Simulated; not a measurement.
From the elastic tensor of ScAs at 22 GPa (stress–strain coefficients) to moduli and sound speeds

The calculation used DFT LDA, scalar-relativistic, plane waves, PAW. Cutoff 420 eV, 14×14×14 k-points (Γ-centred), Fermi-Dirac smearing of 0.15 eV. No spin polarisation.

Symmetry: Fm-3m, No. 225, cubic system. The conventional cell has a = 5.073 Å, b = 5.073 Å, c = 5.073 Å, α = 90.00°, β = 90.00°, γ = 90.00°. Around Sc (site symmetry m-3m) lie 6 As at 2.54 Å. Around As (site symmetry m-3m) lie 6 Sc at 2.54 Å.

In a metal, frequencies and elastic constants depend on the k mesh and the smearing, soft modes and shear constants most. Other phases may be more stable at this pressure.

Relaxed-ion constants (GPa, on the Cartesian axes of the calculation):
```
431.1  52.5  52.5   0.0   0.0   0.0
 52.5 431.1  52.5   0.0   0.0   0.0
 52.5  52.5 431.1   0.0   0.0   0.0
  0.0   0.0   0.0  40.1   0.0   0.0
  0.0   0.0   0.0   0.0  40.1   0.0
  0.0   0.0   0.0   0.0   0.0  40.1
```

Density 6.100 g/cm³; 2 atoms in 32.63 Å³.

The values that follow are for a polycrystal of randomly turned grains, by Hill's mean where one number stands. In a crystal this anisotropic the Voigt and Reuss bounds lie far apart, so Hill's mean and the sound speeds and Debye temperature from it are rough.

With S = C⁻¹: B_V = (C11+C22+C33+2(C12+C13+C23))/9, G_V = (C11+C22+C33−C12−C13−C23+3(C44+C55+C66))/15, 1/B_R = S11+S22+S33+2(S12+S13+S23), 15/G_R = 4(S11+S22+S33−S12−S13−S23)+3(S44+S55+S66); Hill is their mean. Then v_l = √((B+4G/3)/ρ), v_t = √(G/ρ), v_m = [(2/v_t³+1/v_l³)/3]^(−1/3) and Θ = (ħ/k_B)·v_m·(6π²n/V)^(1/3) for n atoms in the volume V; E = 9BG/(3B+G), ν = (3B−2G)/(2(3B+G)) and A^U = 5G_V/G_R + B_V/B_R − 6.

```json
{"Bulk modulus, Voigt / Reuss / Hill": "178.7 / 178.7 / 178.7 GPa", "Shear modulus, Voigt / Reuss / Hill": "99.8 / 58.6 / 79.2 GPa", "Young's modulus": "207 GPa", "Poisson ratio": "0.307", "Pugh ratio B/G": "2.26", "Universal anisotropy index": "3.52", "Longitudinal and transverse sound speeds": "6826 and 3603 m/s", "Debye temperature from the mean sound speed": "473 K"}
```

Cost: the LDA elastic-constant run behind this (2 atoms in its input) took 3.7 min (wall time) on one thread (processor not recorded). Launch command: `dft run input.yaml --threads 1 --pin off --max-ram 1228MiB --backend cpu --events-out ev --progress --plain --runs-dir out`. The program was a development build.
